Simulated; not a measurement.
The system is InAg3.

```
In Ag
1.0
     4.14400    0.00000    0.00000
     0.00000    4.14400    0.00000
     0.00000    0.00000    4.14400
In Ag
1 3
Direct
  0.00000 0.00000 0.00000
  0.50000 0.50000 0.00000
  0.50000 0.00000 0.50000
  0.00000 0.50000 0.50000
```

* Program: an electronic-structure code
* Task: single point
* Functional: PBE
* Potentials or basis: built-in PAW
* Cutoff: 420 eV (not typed: the program's choice for these potentials)
* k mesh: 7 × 7 × 7
* Occupations: fermi-dirac, width 0.05 eV
* Spin: no spin polarisation

On this cell: pressure 6.2 GPa; largest force zero by symmetry; band gap on the k mesh none (metal or under the smearing width).

The same run follows on a disturbed copy (atoms moved at random, drawn with an rms of 0.05 Å):

```
CELL_PARAMETERS angstrom
4.14400 0.00000 0.00000
0.00000 4.14400 0.00000
0.00000 0.00000 4.14400
ATOMIC_POSITIONS crystal
In 0.99206 0.00300 0.00145
Ag 0.48685 0.48688 0.00920
Ag 0.49827 0.00311 0.50795
Ag 0.99241 0.50192 0.50341
```

Task: What does the disturbed cell give?

Result: The energy (extrapolated to zero smearing) moves by +3.8 meV/atom; pressure 6.3 GPa; largest force 0.349 eV/Å; band gap on the k mesh none (metal or under the smearing width).

Forces on the atoms (eV/Å):
```
In   0.010 -0.207  0.089
Ag   0.093  0.330 -0.064
Ag  -0.107 -0.190 -0.052
Ag   0.004  0.066  0.027
```

Cost: of two timed runs behind this (PBE single point; inputs of 4 atoms), the shorter took 3 s of wall time and the longer 14 s, on 2 threads of AMD EPYC 7B13 (Zen 3). Launch command: `dft run input.yaml --threads 2 --pin off --max-ram 5120MiB --backend cpu --events-out ev --progress --plain --runs-dir out`. The hosts were shared with other jobs. The program was a development build.
